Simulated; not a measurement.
# A run on LiAl3Si9N14O2

```yaml
crystal:
  lattice:
    - [5.711851, 0.0, 0.0]
    - [0.017275, 7.865117, 0.0]
    - [0.032158, 3.894531, 6.846634]
  atoms:
    - { symbol: Li, position: [0.276759, 0.33201, 0.33758] }
    - { symbol: Al, position: [0.544263, 0.754984, 0.166407] }
    - { symbol: Al, position: [0.843599, 0.42277, 0.498267] }
    - { symbol: Al, position: [0.338969, 0.576295, 0.908738] }
    - { symbol: Si, position: [0.850138, 0.4825, 0.080022] }
    - { symbol: Si, position: [0.543729, 0.171077, 0.081926] }
    - { symbol: Si, position: [0.838425, 0.083685, 0.427328] }
    - { symbol: Si, position: [0.053202, 0.83189, 0.252905] }
    - { symbol: Si, position: [0.340529, 0.91093, 0.513893] }
    - { symbol: Si, position: [0.539632, 0.094266, 0.741081] }
    - { symbol: Si, position: [0.038918, 0.9162, 0.831998] }
    - { symbol: Si, position: [0.332483, 0.512091, 0.572235] }
    - { symbol: Si, position: [0.052411, 0.249587, 0.922615] }
    - { symbol: "N", position: [0.044865, 0.996242, 0.004217] }
    - { symbol: "N", position: [0.796966, 0.315534, 0.001131] }
    - { symbol: "N", position: [0.913309, 0.332191, 0.324298] }
    - { symbol: "N", position: [0.546694, 0.013974, 0.987754] }
    - { symbol: "N", position: [0.543177, 0.345751, 0.591979] }
    - { symbol: "N", position: [0.563495, 0.051239, 0.342689] }
    - { symbol: "N", position: [0.065815, 0.949994, 0.391959] }
    - { symbol: "N", position: [0.282555, 0.668192, 0.321218] }
    - { symbol: "N", position: [0.798871, 0.014864, 0.675577] }
    - { symbol: "N", position: [0.297067, 0.992574, 0.68481] }
    - { symbol: "N", position: [0.413824, 0.67043, 0.652778] }
    - { symbol: "N", position: [0.074671, 0.385726, 0.672382] }
    - { symbol: "N", position: [0.052715, 0.663302, 0.955099] }
    - { symbol: "N", position: [0.293084, 0.309152, 0.019401] }
    - { symbol: O, position: [0.580703, 0.595869, 0.058118] }
    - { symbol: O, position: [0.807933, 0.690014, 0.314928] }
kpoints:
  mp_grid: { grid: [0, 4, 4] }
scf:
  occupations: { method: fermi_dirac, width: 0.02 }
  max_iter: 75
hamiltonian:
  xc: pbe
  pseudopotentials: { kind: paw }
output:
  forces: true
  stress: true
  populations: true
  efg:
    quadrupole_moments_barn: { Li: -0.0401, Al: 0.1466, "N": 0.02044, O: -0.02558 }
    contact_densities: true
```

```sh
dft run input.yaml --threads 1 --pin off --max-ram 2560MiB --backend cpu --events-out ev --progress --plain --runs-dir out
```

(1) What happens when this input is run?

## Answers

(1) The input was rejected before any iteration. The input holds a mesh with a zero. The program says:

```
Error: invalid value for `kpoints.mp_grid.grid`: each dimension must be in 1..=255
```

Against a sound input the change was `kpoints.mp_grid.grid`: [4, 4, 4] → [0, 4, 4]; `scf.max_iter`: not typed → 75.

With the sound settings the run converges and gives V_zz (10²¹ V/m²) Li -0.21 (η 0.54), Al2 -3.37 (η 1.00), Al3 4.37 (η 0.44), Al4 -2.80 (η 0.96), Si5 5.22 (η 0.50), Si6 2.34 (η 0.63), among others; a site carries the number of its first atom in the input. With these PAW files V_zz is typically within 2 to 3 % of all-electron values, but misses above 10 % occur on Li.
